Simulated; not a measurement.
One structure, 3 elements: KF, KCl, KBr

Plane-wave DFT with scalar-relativistic PAW potentials, cutoff 420 eV, Γ-centred meshes chosen by cell and gap, Gaussian smearing with energies taken to zero width. Every cell was relaxed (cell and atoms) in a run of its own, within the symmetry of its start. Functional: PBE+D3(BJ).

All members share space group Fm-3m and the same sites; only the element on one set of sites changes (F, Cl, Br). Members needn't be the stable form of their composition. Energies over the elements, where given, are against the elements' standard states in the same functional (H₂, N₂, O₂ and halogens uncorrected, Hg as a solid). The first member:

Space group Fm-3m (No. 225). a = 5.347 Å, b = 5.347 Å, c = 5.347 Å, α = 90.00°, β = 90.00°, γ = 90.00°
| atom | site | symmetry | x | y | z |
| --- | --- | --- | --- | --- | --- |
| K | 4a | m-3m | 0.0000 | 0.0000 | 0.0000 |
| F | 4b | m-3m | 0.5000 | 0.0000 | 0.0000 |

```tsv
compound	V (Å³/atom)	a (Å)	gap on mesh (eV)
KF	19.11	5.347	6.17
KBr	35.38	6.566	4.48
```

Q: Predict the member with Cl.

A: V (Å³/atom) 30.73, a (Å) 6.264, gap on mesh (eV) 5.24. Interpolating linearly in period between F and Br would give 27.25 Å³/atom (11.3 % too small) and a gap of 5.32 eV. Over the whole series the volume grows at each step down the group; the gap narrows. The p levels of the anion rise down the group and lift the valence band, the usual cause of such narrowing.

Timing: 4 timed runs behind this (PBE+D3(BJ) cell relaxation; inputs of 2 to 4 atoms) took 1.3 to 27 s of wall time each, on one thread of Arm Neoverse V1 or Intel Xeon 6975P-C (Granite Rapids), where recorded. Launch command of the longest: `dft run input.yaml --threads 1 --pin off --max-ram 2560MiB --backend cpu --events-out ev --progress --plain --runs-dir out`. Some hosts were shared, and the program was a development build.
